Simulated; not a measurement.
A vibration from a frozen displacement in CuI

Level of theory: DFT PBE, scalar-relativistic, plane waves, PAW. Cutoff 420 eV, Γ-centred 8×8×8 k-points, Gaussian smearing of 0.05 eV. Spin–orbit coupling is left out, which matters for the heavy elements here. No spin polarisation. Energies are free energies at this smearing, counted from the undisturbed cell; pressure is positive in compression.

The undisturbed cell (as given, not relaxed at this level; it stands at 0.3 GPa):

```xyz
2
Lattice="0.0000 3.0315 3.0315 3.0315 0.0000 3.0315 3.0315 3.0315 0.0000" Properties=species:S:1:pos:R:3 pbc="T T T"
Cu    4.5473    4.5473    4.5473
I     0.0000    0.0000    0.0000
```

Every I atom is moved by x along the Cartesian unit vector (-0.577, -0.577, -0.577); the cell and all other atoms stay fixed. The cell's volume is 55.72 Å³; the moved atoms weigh 126.904 u together and the others 63.546 u.

```csv
x (Å),ΔE (meV/cell),total force on the moved atoms along the move (eV/Å),pressure (GPa)
-0.2000,34.41,0.2867,0.8991
-0.1500,21.06,0.2446,0.6673
-0.1000,10.21,0.1862,0.4825
-0.0500,2.79,0.1065,0.3595
0.0000,0.00,0.0000,0.3146
0.0500,3.37,-0.1412,0.3657
0.1000,14.85,-0.3261,0.5325
0.1500,36.89,-0.5657,0.8365
0.1750,52.80,-0.7101,1.0473
0.2000,72.55,-0.8731,1.3016
```

Question: What frequency belongs to this motion?

Answer: The force constant is k = −dF/dx = 2.477 eV/Å², from the parabola through x = -0.0500, 0 and 0.0500. In every cell the moved atoms swing against the rest, so the mass is μ = m₁m₂/(m₁ + m₂) = 42.343 u, and ν̃ = 521.5 cm⁻¹ × √(|k|/μ) = 126 cm⁻¹. To first order in x, and within 1 %, the force on every atom lies along the move and, within each of the two groups, in proportion to the atom's mass, so this is itself a mode at the zone centre of this cell, taken without macroscopic field (the transverse frequency in a polar insulator).

Question: How far does the harmonic law reach?

Answer: At x = -0.200 Å, kx²/2 = 49.54 meV against the computed 34.41 meV (-30.5 %): the well softens in this direction at large amplitude.

Cost: 10 runs of about 0.96 core-minutes in all, on Arm Neoverse V2 (shared hosts).